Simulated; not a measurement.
# Molecular dynamics of Th2Fe2Si2C

The computed numbers are results of PBE, scalar-relativistic (collinear spin) in a plane-wave PAW code at 420 eV, 2×4×3 k-mesh, Gaussian smearing of 0.05 eV. The datasets are the program's generated set soft_2.

The chain of runs began from a structure of the Materials Project database, expanded in volume; all values here are this work's own. Such entries can be computed or ordered models and not known phases.

A 2×1×1 supercell of the relaxed crystal (14 atoms) starts from its ideal positions with Maxwell–Boltzmann velocities for 600 K; NVE (no thermostat), time step 2.0 fs.

```xyz
14
Lattice="10.901 -3.992 0.035 5.450 1.996 0.017 -4.517 0.000 5.414" Properties=species:S:1:pos:R:3 pbc="T T T"
C     0.000    0.000    0.000
Fe    4.624    0.000    5.031
Fe    1.760    0.000    0.418
Si    7.763    0.000    1.507
Si   -1.379    0.000    3.941
Th    1.647    0.000    3.816
Th    4.737    0.000    1.632
C     5.450   -1.996    0.017
Fe   10.074   -1.996    5.048
Fe    7.211   -1.996    0.435
Si   13.214   -1.996    1.525
Si    4.071   -1.996    3.958
Th    7.097   -1.996    3.833
Th   10.188   -1.996    1.650
```

Starting moments (μB, in the order of the atoms): 0.0, 0.05, 0.05, 0.0, 0.0, 0.0, 0.0, 0.0, 0.05, 0.05, 0.0, 0.0, 0.0, 0.0.

**Question.** How do temperature, potential energy and pressure develop over the first steps?

**Answer.** Kinetic energy flows into the lattice: the temperature goes from 600 K to a minimum of 197 K at 28 fs and stands at 260 K after 60 fs, with the potential energy 41 meV/atom over the start. All atoms start at the bottom of their wells, so equipartition hands about half of the kinetic energy to the potential: the mean over the second half of the steps is 298 K against 300 K for an even split. The run is far too short for thermal averages. The temperature counts 3N − 3 degrees of freedom, and the pressure holds the kinetic part.

```
t (fs)  T (K)  E_pot − E_pot(0) (meV/atom)  P (GPa)  rms shift (Å)  drift of the conserved energy (meV/atom)
   0.0    600                          0.0     0.34          0.000                                      0.00
   2.0    591                          1.1     0.38          0.012                                      0.01
   4.0    566                          4.1     0.47          0.024                                      0.04
   6.0    529                          8.6     0.57          0.036                                      0.08
   8.0    484                         14.1     0.69          0.046                                      0.12
  10.0    437                         19.8     0.81          0.055                                      0.15
  12.0    392                         25.2     0.92          0.063                                      0.17
  14.0    351                         30.0     1.02          0.070                                      0.17
  16.0    316                         34.3     1.11          0.076                                      0.16
  18.0    284                         38.1     1.19          0.081                                      0.16
  20.0    256                         41.4     1.27          0.084                                      0.16
  22.0    232                         44.4     1.34          0.087                                      0.17
  24.0    212                         46.7     1.40          0.089                                      0.18
  26.0    200                         48.2     1.44          0.091                                      0.20
  28.0    197                         48.6     1.45          0.091                                      0.22
  30.0    206                         47.5     1.43          0.091                                      0.22
  32.0    225                         45.2     1.36          0.090                                      0.19
  34.0    253                         41.8     1.26          0.088                                      0.16
  36.0    284                         38.0     1.14          0.087                                      0.12
  38.0    314                         34.4     1.02          0.086                                      0.08
  40.0    337                         31.6     0.91          0.085                                      0.06
  42.0    351                         30.0     0.81          0.086                                      0.06
  44.0    354                         29.6     0.74          0.086                                      0.07
  46.0    350                         30.1     0.70          0.088                                      0.09
  48.0    339                         31.4     0.67          0.090                                      0.12
  50.0    326                         33.0     0.65          0.093                                      0.14
  52.0    312                         34.7     0.63          0.095                                      0.14
  54.0    300                         36.2     0.62          0.098                                      0.14
  56.0    287                         37.7     0.62          0.100                                      0.13
  58.0    275                         39.2     0.62          0.102                                      0.12
  60.0    260                         40.9     0.63          0.104                                      0.11
```

**Question.** At t = 30.0 fs the atoms stand as follows. Give the forces (eV/Å).
```xyz
14
Lattice="10.901 -3.992 0.035 5.450 1.996 0.017 -4.517 0.000 5.414" Properties=species:S:1:pos:R:3 pbc="T T T"
C    -0.012   -0.025   -0.023
Fe    4.677    0.029    4.991
Fe    1.786   -0.016    0.335
Si    7.711    0.027    1.592
Si   -1.497    0.147    3.913
Th    1.638    0.050    3.835
Th    4.755   -0.034    1.589
C     5.429   -1.950   -0.038
Fe   10.096   -1.977    5.021
Fe    7.213   -2.076    0.511
Si   13.119   -2.016    1.506
Si    4.032   -2.026    3.983
Th    7.097   -2.085    3.884
Th   10.193   -1.927    1.638
```

**Answer.** 
```tsv
atom	Fx	Fy	Fz
C1	0.31	0.13	0.48
Fe2	-1.67	-0.02	-0.04
Fe3	-0.61	-0.07	1.15
Si4	0.61	-0.37	-0.71
Si5	1.34	-1.52	-0.63
Th6	0.07	-0.62	-0.38
Th7	-0.39	0.47	0.69
C8	1.50	-0.42	0.45
Fe9	-0.49	-0.04	0.54
Fe10	-0.47	1.38	-0.85
Si11	0.92	-0.35	0.13
Si12	0.00	0.63	-0.06
Th13	-0.60	1.33	-0.66
Th14	-0.52	-0.53	-0.12
```

It ran for 6.2 min on 8 threads of Arm Neoverse V2 (shared host), peak memory 1.5 GiB.

Scalar-relativistic only: spin–orbit splittings of the heavy atoms' levels are missing. The starting moments died out; a magnetic state reached from other starts isn't excluded. The k-mesh is coarse, so small energy differences aren't converged.
